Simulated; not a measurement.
# Does this entry for YPO4 lie near equilibrium?

The cell is a structure deposited in the COD (the entry's cell lengths or inner coordinates differ somewhat from later room-temperature determinations), taken as it stands.

Space group I4_1/amd:1 (No. 141); a = 6.8620, c = 6.1740 Å.

```csv
site,Wyckoff,site symmetry,x,y,z
Y,4a,-4m2,0.0000,0.0000,0.0000
P,4b,-4m2,0.0000,0.0000,0.5000
O,16h,.m.,0.0000,0.1770,0.3040
```

One atom of each set is listed; the run and its k-mesh use a cell of 12 atoms with edges of 5.75, 5.75, 5.75 Å.

All values are calculated (DFT, PBE, plane waves and PAW, scalar-relativistic, 420 eV cutoff, Γ-centred 5×5×5 k-points, Fermi–Dirac smearing 0.02 eV), not measured.

Task: Do the atoms and the cell lie near the calculated equilibrium?

Result: No. The largest force is 5.5 eV/Å, on atom 6 (O: 1 P at 1.71 Å, 2 Y at 2.24 Å), and the pressure is -3.9 GPa, with principal stresses up to 18 GPa in size. Such values can come from imprecise or misplaced coordinates, missing atoms or a wrong setting of the space group; the run alone doesn't tell which, and gradients calculated on this entry can't be taken for those of the compound at ambient conditions.

Time and hardware: the run behind this (12 atoms in its input) took 12 s (wall time) on one thread of Arm Neoverse V2. The command was `dft run input.yaml --threads 1 --pin off --max-ram 2560MiB --backend cpu --events-out ev --progress --plain --runs-dir out`. The host was shared with other jobs. The program was a development build.
